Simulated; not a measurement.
# Which way does KCl + TlF ⇌ KF + TlCl run?

Plane-wave DFT with scalar-relativistic PAW potentials, cutoff 420 eV, Γ-centred meshes chosen by cell and gap, Gaussian smearing with energies taken to zero width. Every cell was relaxed (cell and atoms) in a run of its own, within the symmetry of its start. Functional: PBEsol.

Total energies hold large constants for each element; a whole number of eV per atom of each element is taken off below, which cancels in a balanced reaction.

| compound | lowest structure computed | structures tried | V (Å³/atom) | gap on mesh (eV) | E (eV per formula unit, common shift removed) |
| --- | --- | --- | --- | --- | --- |
| KCl | Fm-3m | 2 | 30.41 | 5.10 | -3.7412 |
| TlF | P4/nmm | 2 | 20.83 | 2.97 | -2.6329 |
| KF | Fm-3m | 1 | 18.70 | 6.15 | -5.1057 |
| TlCl | Cmcm | 3 | 29.11 | 2.38 | -1.3368 |

Task: Work out the reaction energy at 0 K.

Result: ΔE = E(KF) + E(TlCl) − E(KCl) − E(TlF) = -0.068 eV, or -6.6 kJ per mole of reaction (-17.1 meV/atom). The right side is lower: K takes F and Tl takes Cl. Pauling's electronegativities (K 0.82, Tl 1.62; Cl 3.16, F 3.98) would pair K with F, the most ionic bond; the result follows that. All four are computed as solids; where they are solids at ordinary conditions entropy changes little. A lower structure that wasn't tried would shift the value, and mixed crystals may lie lower than either side. This functional puts TlCl lowest in Cmcm, which isn't its usual phase at room temperature.

Spin-orbit coupling is left out, which matters for the bands of heavy elements. For Tl, Pb and Bi spin-orbit coupling shifts energies too.

Cost: 4 timed runs behind this (PBEsol cell relaxation; inputs of 2 to 4 atoms) took 3.9 to 16 s of wall time each, on 1 to 4 threads of various Arm Neoverse and Intel Xeon processors (where recorded). Some hosts were shared with other jobs. The program was a development build.
